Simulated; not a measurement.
Ca3P2O8: 17O NMR of the central transition

Cell: a structure deposited in the COD, atoms as given.

```cif
data_Ca3P2O8
_symmetry_space_group_name_H-M 'R-3m:H'
_symmetry_Int_Tables_number 166
_cell_length_a 5.2522
_cell_length_b 5.2522
_cell_length_c 18.6900
_cell_angle_alpha 90.000
_cell_angle_beta 90.000
_cell_angle_gamma 120.000
loop_
_atom_site_label
_atom_site_type_symbol
_atom_site_symmetry_multiplicity
_atom_site_Wyckoff_symbol
_atom_site_fract_x
_atom_site_fract_y
_atom_site_fract_z
Ca1 Ca 3 a 0.0000 0.0000 0.0000
Ca2 Ca 6 c 0.0000 0.0000 0.2036
P P 6 c 0.0000 0.0000 0.4051
O6 O 6 c 0.0000 0.0000 0.3237
O8 O 18 h 0.8404 0.6808 0.4328
```

One atom of each set is listed; the run and its k-mesh use a cell of 13 atoms with edges of 6.93, 6.93, 6.93 Å.

All values are calculated (DFT, PBE, plane waves and PAW, scalar-relativistic, 420 eV cutoff, Γ-centred 5×5×5 k-points, Fermi–Dirac smearing 0.02 eV), not measured.

17O has I = 5/2 and Q = -25.58 mb (Pyykkö 2018); at 9.4 T its Larmor frequency is ν₀ = 54.3 MHz. Only the quadrupole interaction is simulated: positions count from each site's isotropic chemical shift, and J coupling is left out, as are shift anisotropy and dipolar coupling, which fast spinning averages.

Problem. Simulate the second-order pattern (fast magic-angle spinning, Gaussian broadening 0.2 kHz) of site O8 (1 P at 1.54 Å; also 4 Ca at 2.44–2.69 Å).

Solution. The calculation gives C_Q = -4.65 MHz and η = 0.32, so ν_Q = 0.697 MHz and the centre of gravity lies at -45.5 ppm (-2.47 kHz).

(offset (kHz), height): (-6.325, 0), (-6.054, 5), (-5.783, 8), (-5.511, 8), (-5.240, 9), (-4.969, 9), (-4.697, 10), (-4.426, 20), (-4.155, 40), (-3.884, 48), (-3.612, 70), (-3.341, 93), (-3.070, 70), (-2.798, 63), (-2.527, 61), (-2.256, 63), (-1.984, 68), (-1.713, 82), (-1.442, 100), (-1.171, 74), (-0.899, 61), (-0.628, 53), (-0.357, 19), (-0.085, 0)

At O8 V_zz points along its bond to P (within 2°).

The calculated pressure of 6 GPa (PBE) comes partly from the unrelaxed atoms: it is 3.1 GPa once they are relaxed in the same cell. The largest force is 0.8 eV/Å, so the atoms aren't at the calculated equilibrium and relaxing them would move these values.

Hardware: 1 thread of Arm Neoverse V2 (aarch64; 8 cores open to the job, memory cap 2.5 GiB, no GPU), a shared host with a load of 0.3 a core. Wall time 13 s, CPU time 13 s, peak memory 0.5 GiB.
